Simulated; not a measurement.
# KNbO3 (P4mm): further runs on one cell, part 2 of 3

Aim: for KNbO3 (P4mm) in the cell below, make these runs: field gradients and densities at the nuclei; the cell as listed in the source, atoms relaxed; band edges over the zone; levels beside the band edges.

DFT PBE, scalar-relativistic, plane waves, PAW.

## Step 3: The cell as listed in the source

Input file input.yaml:

```yaml
crystal:
  lattice:
    - [3.996, 0.0, 0.0]
    - [0.0, 3.996, 0.0]
    - [0.0, 0.0, 4.063]
  atoms:
    - { symbol: K, position: [0.0, 0.0, 0.0085653208] }
    - { symbol: Nb, position: [0.5, 0.5, 0.49092021] }
    - { symbol: O, position: [0.5, 0.5, 0.0568456374] }
    - { symbol: O, position: [0.5, 0.0, 0.5428344159] }
    - { symbol: O, position: [0.0, 0.5, 0.5428344159] }
basis:
  ecutwfc: 420
  ecutrho_ratio: 4
kpoints:
  mp_grid: { grid: [6, 6, 6] }
hamiltonian:
  xc: pbe
scf:
  occupations: { method: gaussian, width: 0.05 }
output:
  forces: true
  stress: true
  eigenvalues: true
  populations: true
  efg:
    contact_densities: true
    quadrupole_moments_barn: { K: 0.0603, O: -0.02558, Nb: -0.32 }
relax:
  f_tol: 0.01
  max_steps: 40
```

The run is started by

```sh
dft run input.yaml --threads 2 --pin off --max-ram 5120MiB --backend cpu --events-out ev --progress --plain --runs-dir out
```

Output:

```text
Warning: output.stress: scf.convergence.dr2_threshold = 1e-7 eV (the SCF's general default) is looser than the 5e-10 eV advised for a printed stress (1e-10 eV for each atom of the cell: 5). What an SCF threshold leaves in a stress goes as its square root, and in the free energy as the threshold itself, and one threshold admits the most on a small cell: of the crystals measured, under no hybrid functional and no lock of the moments, on runs that ended without the residual-converged pass, on stresses that held no estimate of that error, the worst erred by over 100 MPa in a component at 1e-7 eV an atom and by under 5 at 1e-10. Every solve of this run answers to scf.convergence.dr2_threshold, and the tensor of one is reported: a single SCF on the reported geometry and on this run's grids (its basis.xc_grid and basis.ecutrho_ratio typed), with scf.convergence.dr2_threshold at 5e-10 eV or tighter, prints it and tightens no other solve. Else set scf.convergence.dr2_threshold to 5e-10 eV or tighter. The threshold is an SCF's pass mark: one that does not reach it within its budget of iterations ends unconverged, or closes short of it on a stop that the run arms, and scf.convergence.dr2_threshold's page says what that costs each kind of run
Warning: RAYON_NUM_THREADS=2 ignored (pool sized by the plan → 2); use --threads N
Nb: output.efg is read without spin–orbit coupling, which moves field gradients at and beside such atoms by some per cent and up to a factor of two; PAW files take it under magnetization.noncollinear and magnetization.spin_orbit
[... 10 set-up lines as earlier in the session ...]
Crystal: 5 atoms, lattice volume = 64.878 Å³
Basis set: ecut = 420 eV, 1277 PW (Γ), exchange–correlation on 54×54×60 points (8 copies of the dense FFT grid, shifted against one another)
Bands: 25, of which v1, the nominal top of the filled ones, is band 20 counted from 1 (19 counted from 0)
[... 1 set-up line as earlier in the session ...]
Space group: P4mm (ITA 99), of the structure as read, at distance tolerance 4.0e-5 Å
k-points: 40 of 216 (time reversal used)
[... 10 set-up lines as earlier in the session ...]
SCF iter   1: F=—  HF=-7797.472341 eV  |F-HF|=—  |Δ(HF+E_count)|=         —  Δρ=1.69e-3  dr2=1.64e-3  ethr=1.77e-3  ⟨swp⟩=6.0  Hψ=4912  notcnv=0
preconditioner: auto → Resta (q_TF=auto, 2.517 Å⁻¹)  ε∞=5.0  [insulator: Δε(μ)=1.600 eV  Ē_g=12.581 eV  σ=0.050 eV  W_gap=1.00  n_scr=18 (ndim 8)  ℏωp=25.3 eV  f_vac=0.016  D(μ)=0.00/eV (n_scr^D=0)  ε∞_Penn≈5.0]
SCF iter   2: F=—  HF=-7797.473078 eV  |F-HF|=—  |Δ(HF+E_count)|=   7.37e-4  Δρ=8.89e-4  dr2=3.06e-4  ethr=4.09e-6  ⟨swp⟩=2.0  Hψ=1724  notcnv=0
SCF iter   3: F=—  HF=-7797.473158 eV  |F-HF|=—  |Δ(HF+E_count)|=   8.06e-5  Δρ=4.14e-4  dr2=4.81e-5  ethr=7.65e-7  ⟨swp⟩=2.0  Hψ=1379  notcnv=0
SCF iter   4: F=—  HF=-7797.473255 eV  |F-HF|=—  |Δ(HF+E_count)|=   9.68e-5  Δρ=8.94e-5  dr2=3.36e-6  ethr=1.20e-7  ⟨swp⟩=2.4  Hψ=1754  notcnv=0
iter 5 did not close the SCF: its close was put off for the readings that it lacked (scf_convergence_deferred on its scf_iter line)
SCF iter   5: F=-7797.473259 eV  HF=-7797.473259 eV  |F-HF|=1.45e-7  |Δ(HF+E_count)|=   4.08e-6  Δρ=2.48e-5  dr2=4.22e-7  ethr=8.40e-9  ⟨swp⟩=2.0  Hψ=1530  notcnv=0
SCF iter   6: F=-7797.473259 eV  HF=-7797.473259 eV  |F-HF|=6.83e-8  |Δ(HF+E_count)|=   7.28e-8  Δρ=1.61e-5  dr2=1.35e-7  ethr=1.05e-9  ⟨swp⟩=5.6  Hψ=4213  notcnv=0
SCF 1 converged in 6 iterations: F = -7797.473259 eV  dr2 = 1.35e-7
relax step   1: F+E_penalty+E_count = -7797.47325931 eV  Δ(F+E_penalty+E_count) = +0.000e0 eV  max|allowed force component| = 2.042e0 eV/Å  Δτ_max = 0.0000 Å  (6 SCF iters, dr2 threshold 2.50e-6 eV, accepted)
Initial density: handed on by an earlier stage of this run
Initial wavefunctions: those handed on with the density
iter 1 solved again at ethr=3.01e-5 eV; its pass at ethr=3.10e-3 eV (dr2=1.20e-2 eV) is discarded
SCF iter   1: F=—  HF=-7797.528656 eV  |F-HF|=—  |Δ(HF+E_count)|=         —  Δρ=4.21e-3  dr2=1.23e-2  ethr=3.01e-5  ⟨swp⟩=1.1  Hψ=3373  notcnv=0  defer=40
preconditioner: auto → Resta (q_TF=auto, 2.517 Å⁻¹)  ε∞=5.1  [insulator: Δε(μ)=1.602 eV  Ē_g=12.526 eV  σ=0.050 eV  W_gap=1.00  n_scr=18 (ndim 8)  ℏωp=25.3 eV  f_vac=0.017  D(μ)=0.00/eV (n_scr^D=0)  ε∞_Penn≈5.1]
SCF iter   2: F=—  HF=-7797.526494 eV  |F-HF|=—  |Δ(HF+E_count)|=   2.16e-3  Δρ=2.27e-3  dr2=2.39e-3  ethr=3.01e-5  ⟨swp⟩=2.3  Hψ=1419  notcnv=0  defer=40
SCF iter   3: F=—  HF=-7797.526018 eV  |F-HF|=—  |Δ(HF+E_count)|=   4.76e-4  Δρ=1.02e-3  dr2=7.81e-4  ethr=5.97e-6  ⟨swp⟩=2.0  Hψ=1483  notcnv=0  defer=40
SCF iter   4: F=—  HF=-7797.525857 eV  |F-HF|=—  |Δ(HF+E_count)|=   1.62e-4  Δρ=2.49e-4  dr2=3.94e-5  ethr=1.95e-6  ⟨swp⟩=2.0  Hψ=1357  notcnv=0  defer=40
SCF iter   5: F=-7797.525858 eV  HF=-7797.525859 eV  |F-HF|=7.74e-7  |Δ(HF+E_count)|=   2.13e-6  Δρ=7.93e-5  dr2=3.78e-6  ethr=9.86e-8  ⟨swp⟩=9.8  Hψ=4526  notcnv=0
SCF 2 converged in 5 iterations: F = -7797.525858 eV  dr2 = 3.78e-6
relax step   2: F+E_penalty+E_count = -7797.52585793 eV  Δ(F+E_penalty+E_count) = -5.260e-2 eV  max|allowed force component| = 1.224e0 eV/Å  Δτ_max = 0.0363 Å  (5 SCF iters, dr2 threshold 1.00e-4 eV, accepted)
SCF iter   1: F=—  HF=-7797.556898 eV  |F-HF|=—  |Δ(HF+E_count)|=         —  Δρ=4.80e-3  dr2=1.16e-2  ethr=2.56e-4  ⟨swp⟩=3.3  Hψ=2751  notcnv=0  defer=40
preconditioner: auto → Resta (q_TF=auto, 2.517 Å⁻¹)  ε∞=5.1  [insulator: Δε(μ)=1.629 eV  Ē_g=12.450 eV  σ=0.050 eV  W_gap=1.00  n_scr=18 (ndim 8)  ℏωp=25.3 eV  f_vac=0.017  D(μ)=0.00/eV (n_scr^D=0)  ε∞_Penn≈5.1]
SCF iter   2: F=—  HF=-7797.555134 eV  |F-HF|=—  |Δ(HF+E_count)|=   1.76e-3  Δρ=2.53e-3  dr2=2.35e-3  ethr=2.89e-5  ⟨swp⟩=1.0  Hψ=1321  notcnv=0  defer=40
SCF iter   3: F=—  HF=-7797.554826 eV  |F-HF|=—  |Δ(HF+E_count)|=   3.08e-4  Δρ=1.19e-3  dr2=9.47e-4  ethr=5.87e-6  ⟨swp⟩=2.0  Hψ=1513  notcnv=0  defer=40
SCF iter   4: F=—  HF=-7797.554667 eV  |F-HF|=—  |Δ(HF+E_count)|=   1.60e-4  Δρ=3.03e-4  dr2=5.57e-5  ethr=2.37e-6  ⟨swp⟩=2.1  Hψ=1322  notcnv=0  defer=40
SCF iter   5: F=-7797.554668 eV  HF=-7797.554668 eV  |F-HF|=5.84e-8  |Δ(HF+E_count)|=   1.44e-6  Δρ=5.95e-5  dr2=2.73e-6  ethr=1.39e-7  ⟨swp⟩=9.9  Hψ=4907  notcnv=0
SCF 3 converged in 5 iterations: F = -7797.554668 eV  dr2 = 2.73e-6
relax step   3: F+E_penalty+E_count = -7797.55466804 eV  Δ(F+E_penalty+E_count) = -2.881e-2 eV  max|allowed force component| = 2.487e-1 eV/Å  Δτ_max = 0.0344 Å  (5 SCF iters, dr2 threshold 9.37e-5 eV, accepted)
SCF iter   1: F=—  HF=-7797.560170 eV  |F-HF|=—  |Δ(HF+E_count)|=         —  Δρ=2.13e-3  dr2=3.74e-3  ethr=1.82e-4  ⟨swp⟩=2.9  Hψ=2279  notcnv=0  defer=40
preconditioner: auto → Resta (q_TF=auto, 2.517 Å⁻¹)  ε∞=5.1  [insulator: Δε(μ)=1.588 eV  Ē_g=12.405 eV  σ=0.050 eV  W_gap=1.00  n_scr=18 (ndim 8)  ℏωp=25.3 eV  f_vac=0.016  D(μ)=0.00/eV (n_scr^D=0)  ε∞_Penn≈5.1]
SCF iter   2: F=—  HF=-7797.559722 eV  |F-HF|=—  |Δ(HF+E_count)|=   4.48e-4  Δρ=1.12e-3  dr2=9.51e-4  ethr=9.35e-6  ⟨swp⟩=1.3  Hψ=1333  notcnv=0  defer=40
SCF iter   3: F=—  HF=-7797.559492 eV  |F-HF|=—  |Δ(HF+E_count)|=   2.30e-4  Δρ=7.34e-4  dr2=3.88e-4  ethr=2.38e-6  ⟨swp⟩=2.0  Hψ=1502  notcnv=0  defer=40
SCF iter   4: F=—  HF=-7797.559410 eV  |F-HF|=—  |Δ(HF+E_count)|=   8.23e-5  Δρ=1.83e-4  dr2=2.05e-5  ethr=9.69e-7  ⟨swp⟩=2.0  Hψ=1359  notcnv=0  defer=40
SCF iter   5: F=-7797.559410 eV  HF=-7797.559410 eV  |F-HF|=3.93e-7  |Δ(HF+E_count)|=   3.82e-7  Δρ=4.92e-5  dr2=1.25e-6  ethr=9.66e-9  ⟨swp⟩=9.8  Hψ=4733  notcnv=0
SCF 4 converged in 5 iterations: F = -7797.559410 eV  dr2 = 1.25e-6
relax step   4: F+E_penalty+E_count = -7797.55941034 eV  Δ(F+E_penalty+E_count) = -4.742e-3 eV  max|allowed force component| = 8.133e-2 eV/Å  Δτ_max = 0.0273 Å  (5 SCF iters, dr2 threshold 3.87e-6 eV, accepted)
SCF iter   1: F=—  HF=-7797.559383 eV  |F-HF|=—  |Δ(HF+E_count)|=         —  Δρ=7.19e-4  dr2=1.62e-4  ethr=6.86e-6  ⟨swp⟩=2.0  Hψ=2552  notcnv=0  defer=40
preconditioner: auto → Resta (q_TF=auto, 2.517 Å⁻¹)  ε∞=5.1  [insulator: Δε(μ)=1.592 eV  Ē_g=12.396 eV  σ=0.050 eV  W_gap=1.00  n_scr=18 (ndim 8)  ℏωp=25.3 eV  f_vac=0.016  D(μ)=0.00/eV (n_scr^D=0)  ε∞_Penn≈5.1]
SCF iter   2: F=—  HF=-7797.559803 eV  |F-HF|=—  |Δ(HF+E_count)|=   4.20e-4  Δρ=3.81e-4  dr2=4.71e-5  ethr=4.04e-7  ⟨swp⟩=1.1  Hψ=1322  notcnv=0  defer=40
SCF iter   3: F=—  HF=-7797.559800 eV  |F-HF|=—  |Δ(HF+E_count)|=   2.39e-6  Δρ=1.85e-4  dr2=2.22e-5  ethr=1.18e-7  ⟨swp⟩=2.0  Hψ=1506  notcnv=0  defer=40
SCF iter   4: F=—  HF=-7797.559796 eV  |F-HF|=—  |Δ(HF+E_count)|=   3.93e-6  Δρ=3.98e-5  dr2=1.17e-6  ethr=5.55e-8  ⟨swp⟩=2.0  Hψ=1384  notcnv=0  defer=40
SCF iter   5: F=-7797.559796 eV  HF=-7797.559796 eV  |F-HF|=3.12e-9  |Δ(HF+E_count)|=   4.75e-8  Δρ=9.57e-6  dr2=6.07e-8  ethr=1.03e-9  ⟨swp⟩=8.8  Hψ=4230  notcnv=0
SCF 5 converged in 5 iterations: F = -7797.559796 eV  dr2 = 6.07e-8
relax step   5: F+E_penalty+E_count = -7797.55979636 eV  Δ(F+E_penalty+E_count) = -3.860e-4 eV  max|allowed force component| = 1.280e-2 eV/Å  Δτ_max = 0.0052 Å  (5 SCF iters, dr2 threshold 4.13e-7 eV, accepted)
SCF iter   1: F=—  HF=-7797.559361 eV  |F-HF|=—  |Δ(HF+E_count)|=         —  Δρ=6.78e-5  dr2=3.16e-6  ethr=2.12e-8  ⟨swp⟩=2.0  Hψ=2436  notcnv=0
preconditioner: auto → Resta (q_TF=auto, 2.517 Å⁻¹)  ε∞=5.2  [insulator: Δε(μ)=1.590 eV  Ē_g=12.392 eV  σ=0.050 eV  W_gap=1.00  n_scr=18 (ndim 8)  ℏωp=25.3 eV  f_vac=0.016  D(μ)=0.00/eV (n_scr^D=0)  ε∞_Penn≈5.2]
SCF iter   2: F=—  HF=-7797.559801 eV  |F-HF|=—  |Δ(HF+E_count)|=   4.40e-4  Δρ=3.85e-5  dr2=6.62e-7  ethr=7.89e-9  ⟨swp⟩=2.0  Hψ=2096  notcnv=0
SCF iter   3: F=—  HF=-7797.559801 eV  |F-HF|=—  |Δ(HF+E_count)|=   9.45e-8  Δρ=1.69e-5  dr2=2.20e-7  ethr=1.66e-9  ⟨swp⟩=2.0  Hψ=1496  notcnv=0
SCF iter   4: F=-7797.559801 eV  HF=-7797.559801 eV  |F-HF|=2.38e-10  |Δ(HF+E_count)|=   2.98e-8  Δρ=4.26e-6  dr2=1.31e-8  ethr=2.50e-10  ⟨swp⟩=6.2  Hψ=3644  notcnv=0
SCF 6 converged in 4 iterations: F = -7797.559801 eV  dr2 = 1.31e-8
relax step   6: F+E_penalty+E_count = -7797.55980113 eV  Δ(F+E_penalty+E_count) = -4.763e-6 eV  max|allowed force component| = 2.085e-4 eV/Å  Δτ_max = 0.0006 Å  (4 SCF iters, accepted)
SCF converged after 4 iterations
Free energy (F): -7797.559801 eV
Harris-Foulkes:  -7797.559801 eV  (|F-HF|=2.38e-10)
Internal energy: -7797.559801 eV  (E = F + TS)
E sigma→0 (E₀):  -7797.559801 eV
Fermi energy:    9.103531 eV
--- Per-component energies (eV) ---
  E_band       = -227.784884
  E_kinetic    = 1175.559580
  E_local      = -2402.840409  (includes V_loc(G=0)·N_el)
  E_nonlocal   = 270.525490
  E_hartree    = 816.332555
  E_xc         = -533.903990
  E_vxc        = -662.609761  (∫ρ·V_xc dr)
  E_paw        = -4327.490096  (= ΣΔE_a)
  E_vpaw       = -241.091961  (= ΣTr[D̂ρ^β])
  E_aug_tail   = 0.007298  (compensation charges beyond the density's cutoff)
  E_ewald      = -2795.750228
  E_smearing   = -0.000000  (= −TS)
  E_closure    = 0.000000  (closes the sum)
  Σ components = -7797.559801   (vs F -7797.559801, Δ=0.00e0)
--- Forces (eV/Å), atoms counted from 1 ---
  atom   1  K     -0.00000000     0.00000000     0.00005795
  atom   2  Nb    -0.00000000     0.00000000    -0.00020082
  atom   3  O     -0.00000000     0.00000000     0.00017738
  atom   4  O      0.00000000     0.00000000     0.00000190
  atom   5  O      0.00000000     0.00000000     0.00000190
  max |Σ_I F_I| component: 3.83e-5 eV/Å
--- Stress (GPa, compression-positive) ---
        2.447611       0.000000      -0.000000
        0.000000       2.447611       0.000000
       -0.000000       0.000000       4.181144
  P = ⅓ Tr σ = 3.0255 GPa (30.255 kbar)
--- PAW observables at the nuclei: V_zz in 10²¹ V/m², potentials from the cell's mean, atoms counted from 1 ---
  atom   1  K  V_zz =    -0.055849   η = 0.0000   by run symmetry: allowed   C_q = -0.0814 MHz
            electrostatic potential = -2070.272651 V   contact ρ = 34767.075480 e/Å³
  atom   2  Nb V_zz =    +2.812472   η = 0.0000   by run symmetry: allowed   C_q = -21.7617 MHz
            electrostatic potential = -6133.416638 V   contact ρ = 540932.758866 e/Å³
  atom   3  O  V_zz =    +0.983869   η = 0.0000   by run symmetry: allowed   C_q = -0.6085 MHz
            electrostatic potential = -624.666484 V   contact ρ = 2157.754167 e/Å³
  atom   4  O  V_zz =    +2.243536   η = 0.1399   by run symmetry: allowed   C_q = -1.3877 MHz
            electrostatic potential = -624.816997 V   contact ρ = 2157.283302 e/Å³
  atom   5  O  V_zz =    +2.243536   η = 0.1399   by run symmetry: allowed   C_q = -1.3877 MHz
            electrostatic potential = -624.816997 V   contact ρ = 2157.283302 e/Å³
--- Band table (eV; the first three rows and the last of 40) ---
  k-point 0: bands = ["-46.5585", "-22.7403", "-22.6311", "-22.6311", "-19.1198", "-8.8834", "-8.4432", "-8.4271", "-2.6614", "-2.6571", "-2.6571", "6.0110", "6.0345", "6.0345", "6.7771", "6.7771", "7.1432", "7.2912", "7.4657", "7.4657", "9.8986", "10.4867", "10.4867", "13.7691", "13.8596"]
  k-point 1: bands = ["-46.5581", "-22.7691", "-22.6301", "-22.6301", "-19.1137", "-8.8330", "-8.4222", "-8.3048", "-2.6499", "-2.6499", "-2.6262", "5.3027", "5.8993", "5.8993", "6.5614", "6.5614", "6.8689", "7.0365", "7.4848", "7.4848", "9.9242", "11.0165", "11.0165", "13.7752", "14.7318"]
  k-point 2: bands = ["-46.5573", "-22.8259", "-22.6281", "-22.6281", "-19.1017", "-8.8264", "-8.4125", "-7.8962", "-2.6356", "-2.6356", "-2.5547", "3.8847", "5.5873", "5.5873", "6.3352", "6.3352", "6.4220", "6.8343", "7.4808", "7.4808", "9.9764", "12.0183", "12.0183", "13.7854", "15.8212"]
  k-point 39: bands = ["-46.5527", "-22.8400", "-22.7556", "-22.7556", "-19.0700", "-7.6342", "-7.4849", "-7.4849", "-2.8964", "-2.8964", "-2.8731", "3.0400", "3.1131", "3.8313", "4.3990", "4.4201", "4.4201", "8.1221", "8.1221", "8.3084", "13.5447", "13.5447", "13.5787", "16.9071", "17.1446"]
--- Relaxed structure (6 steps of the walk, 6 accepted, 0 SCFs on fresh bases) ---
  F+E_penalty+E_count = -7797.55980113 eV   max|allowed force component| = 2.085e-4 eV/Å
  atoms:
    - { symbol: K, position: [2.65080447801046e-34, 0.0, 0.017559559399275736] }
    - { symbol: Nb, position: [0.5, 0.5, 0.5020692955122787] }
    - { symbol: O, position: [0.5, 0.5, 0.04325507103223068] }
    - { symbol: O, position: [0.5, 0.0, 0.5395580370281076] }
    - { symbol: O, position: [2.1688400274631035e-34, 0.5, 0.5395580370281076] }
--- Löwdin populations: 5 sites ---
  site symbol       q [e]
     0      K      8.1925
     1     Nb     11.5240
     2      O      6.6689
     3      O      6.7058
     4      O      6.7058
  spilling = 0.005076 (of n_electrons = 40.000000)
```

Wall time 24 s (2 threads of Arm Neoverse V1, shared host); peak memory 0.44 GiB.

The steps of the relaxation:

```csv
step,energy from step 1 (meV/atom),largest force component (eV/Å)
1,0.0,2.042
2,-10.5,1.224
3,-16.3,0.249
4,-17.2,0.081
5,-17.3,0.013
6,-17.3,0.000
```

Step 1 is the start.

Read off: volume 12.976 Å³/atom, pressure 3.03 GPa, gap on the mesh 1.59 eV.

```csv
site,Vzz (10²¹ V/m²),η,isotope,CQ (MHz)
K1,-0.056,0.00,39K,-0.08
Nb2,2.812,0.00,93Nb,-21.76
O3,0.984,0.00,17O,-0.61
O4,2.244,0.14,17O,-1.39
O5,2.244,0.14,17O,-1.39
```

## Step 4: Band edges over the zone

Edit input.yaml of step 3 so:

```diff
@@ -2,5 +2,5 @@
   lattice:
-    - [3.996, 0.0, 0.0]
-    - [0.0, 3.996, 0.0]
-    - [0.0, 0.0, 4.063]
+    - [3.992561802, 0.0, 0.0]
+    - [0.0, 3.992561802, 0.0]
+    - [0.0, 0.0, 4.2239749168]
   atoms:
@@ -16,2 +16,3 @@
   mp_grid: { grid: [6, 6, 6] }
+  band_path: { path: [VBM, CBM], npoints: 2 }
 hamiltonian:
@@ -24,8 +25 @@
   eigenvalues: true
-  populations: true
-  efg:
-    contact_densities: true
-    quadrupole_moments_barn: { K: 0.0603, O: -0.02558, Nb: -0.32 }
-relax:
-  f_tol: 0.01
-  max_steps: 40
```

The run is started by

```sh
dft run input.yaml --threads 2 --pin off --max-ram 5120MiB --backend cpu --events-out ev --progress --plain --runs-dir out
```

Output:

```text
Warning: RAYON_NUM_THREADS=2 ignored (pool sized by the plan → 2); use --threads N
[... 10 set-up lines as earlier in the session ...]
Crystal: 5 atoms, lattice volume = 67.332 Å³
Basis set: ecut = 420 eV, 1303 PW (Γ), exchange–correlation on 54×54×60 points (8 copies of the dense FFT grid, shifted against one another)
Bands: 25, of which v1, the nominal top of the filled ones, is band 20 counted from 1 (19 counted from 0)
[... 2 set-up lines as earlier in the session ...]
k-points: 40 of 216 (time reversal used)
[... 10 set-up lines as earlier in the session ...]
SCF iter   1: F=—  HF=-7797.586074 eV  |F-HF|=—  |Δ(HF+E_count)|=         —  Δρ=1.68e-3  dr2=1.34e-3  ethr=1.77e-3  ⟨swp⟩=6.1  Hψ=4940  notcnv=0
preconditioner: auto → Resta (q_TF=auto, 2.501 Å⁻¹)  ε∞=5.1  [insulator: Δε(μ)=1.570 eV  Ē_g=12.265 eV  σ=0.050 eV  W_gap=1.00  n_scr=18 (ndim 8)  ℏωp=24.8 eV  f_vac=0.020  D(μ)=0.00/eV (n_scr^D=0)  ε∞_Penn≈5.1]
SCF iter   2: F=—  HF=-7797.586339 eV  |F-HF|=—  |Δ(HF+E_count)|=   2.65e-4  Δρ=8.71e-4  dr2=3.06e-4  ethr=3.35e-6  ⟨swp⟩=2.1  Hψ=1697  notcnv=0
SCF iter   3: F=—  HF=-7797.586412 eV  |F-HF|=—  |Δ(HF+E_count)|=   7.31e-5  Δρ=4.34e-4  dr2=5.36e-5  ethr=7.64e-7  ⟨swp⟩=2.0  Hψ=1309  notcnv=0
SCF iter   4: F=—  HF=-7797.586829 eV  |F-HF|=—  |Δ(HF+E_count)|=   4.17e-4  Δρ=1.33e-4  dr2=9.03e-6  ethr=1.34e-7  ⟨swp⟩=3.0  Hψ=1910  notcnv=0
SCF iter   5: F=—  HF=-7797.586834 eV  |F-HF|=—  |Δ(HF+E_count)|=   4.83e-6  Δρ=5.30e-5  dr2=1.60e-6  ethr=2.26e-8  ⟨swp⟩=2.0  Hψ=1373  notcnv=0
SCF iter   6: F=—  HF=-7797.586834 eV  |F-HF|=—  |Δ(HF+E_count)|=   1.40e-8  Δρ=1.38e-5  dr2=1.50e-7  ethr=4.01e-9  ⟨swp⟩=2.0  Hψ=1431  notcnv=0
SCF iter   7: F=-7797.586834 eV  HF=-7797.586834 eV  |F-HF|=4.81e-9  |Δ(HF+E_count)|=   4.83e-8  Δρ=4.02e-6  dr2=1.39e-8  ethr=2.50e-10  ⟨swp⟩=7.3  Hψ=3906  notcnv=0
SCF 1 converged in 7 iterations: F = -7797.586834 eV  dr2 = 1.39e-8
NSCF: frozen V_eff on 40 k-points
NSCF: frozen V_eff on 40 k-points
NSCF: frozen V_eff on 40 k-points
NSCF: frozen V_eff on 29 k-points
NSCF: frozen V_eff on 10 k-points
NSCF: frozen V_eff on 10 k-points
NSCF: frozen V_eff on 7 k-points
NSCF: frozen V_eff on 13 k-points
NSCF: frozen V_eff on 7 k-points
NSCF: frozen V_eff on 8 k-points
NSCF: frozen V_eff on 2 k-points
NSCF: frozen V_eff on 3 k-points
SCF converged after 7 iterations
Free energy (F): -7797.586834 eV
Harris-Foulkes:  -7797.586834 eV  (|F-HF|=4.81e-9)
Internal energy: -7797.586834 eV  (E = F + TS)
E sigma→0 (E₀):  -7797.586834 eV
Fermi energy:    8.691771 eV
--- Per-component energies (eV) ---
  E_band       = -246.754393
  E_kinetic    = 1173.360759
  E_local      = -2471.153677  (includes V_loc(G=0)·N_el)
  E_nonlocal   = 270.811927
  E_hartree    = 841.405663
  E_xc         = -533.219827
  E_vxc        = -661.655257  (∫ρ·V_xc dr)
  E_paw        = -4327.352940  (= ΣΔE_a)
  E_vpaw       = -240.936850  (= ΣTr[D̂ρ^β])
  E_aug_tail   = 0.007327  (compensation charges beyond the density's cutoff)
  E_ewald      = -2751.446066
  E_smearing   = -0.000000  (= −TS)
  E_closure    = -0.000000  (closes the sum)
  Σ components = -7797.586834   (vs F -7797.586834, Δ=0.00e0)
--- Forces (eV/Å), atoms counted from 1 ---
  atom   1  K      0.00000000     0.00000000    -0.00008257
  atom   2  Nb     0.00000000     0.00000000    -0.00140223
  atom   3  O      0.00000000     0.00000000     0.00107198
  atom   4  O     -0.00000000    -0.00000000     0.00020993
  atom   5  O      0.00000000     0.00000000     0.00020993
  max |Σ_I F_I| component: 7.03e-6 eV/Å
--- Stress (GPa, compression-positive) ---
       -0.007325       0.000000       0.000000
        0.000000      -0.007325       0.000000
        0.000000       0.000000      -0.007393
  P = ⅓ Tr σ = -0.0073 GPa (-0.073 kbar)
--- Band table (eV; the first three rows and the last of 40) ---
  k-point 0: bands = ["-47.0317", "-23.2847", "-23.0873", "-23.0873", "-19.6802", "-9.2658", "-8.8433", "-8.7531", "-3.2266", "-3.1980", "-3.1980", "5.4848", "5.5670", "5.5670", "5.9574", "5.9574", "6.4427", "6.6035", "7.0109", "7.0109", "9.4894", "10.5434", "10.5434", "13.2887", "13.3586"]
  k-point 1: bands = ["-47.0315", "-23.3020", "-23.0868", "-23.0868", "-19.6761", "-9.2455", "-8.8401", "-8.6458", "-3.1936", "-3.1936", "-3.1924", "4.7884", "5.3710", "5.3710", "5.9517", "5.9517", "6.2765", "6.5197", "7.0284", "7.0284", "9.5084", "10.8901", "10.8901", "13.3673", "14.0899"]
  k-point 2: bands = ["-47.0310", "-23.3363", "-23.0856", "-23.0856", "-19.6678", "-9.2433", "-8.8336", "-8.3735", "-3.1848", "-3.1848", "-3.1229", "3.5975", "5.0638", "5.0638", "5.9075", "5.9075", "6.0002", "6.3621", "7.0466", "7.0466", "9.5470", "11.5934", "11.5934", "13.3812", "15.1459"]
  k-point 39: bands = ["-47.0266", "-23.3399", "-23.2119", "-23.2119", "-19.6376", "-8.1987", "-7.9515", "-7.9515", "-3.4216", "-3.4216", "-3.3669", "2.6697", "2.9875", "3.5052", "3.8944", "4.0937", "4.0937", "7.4972", "7.4972", "7.8940", "12.8421", "12.8421", "13.0103", "16.0356", "16.5484"]
```

It took 14 s on 2 threads of Arm Neoverse V1, shared host; peak memory 0.38 GiB.

Read off: volume 13.466 Å³/atom, pressure -0.01 GPa, gap on the mesh 1.60 eV.

(Continued in part 3 of 3.)
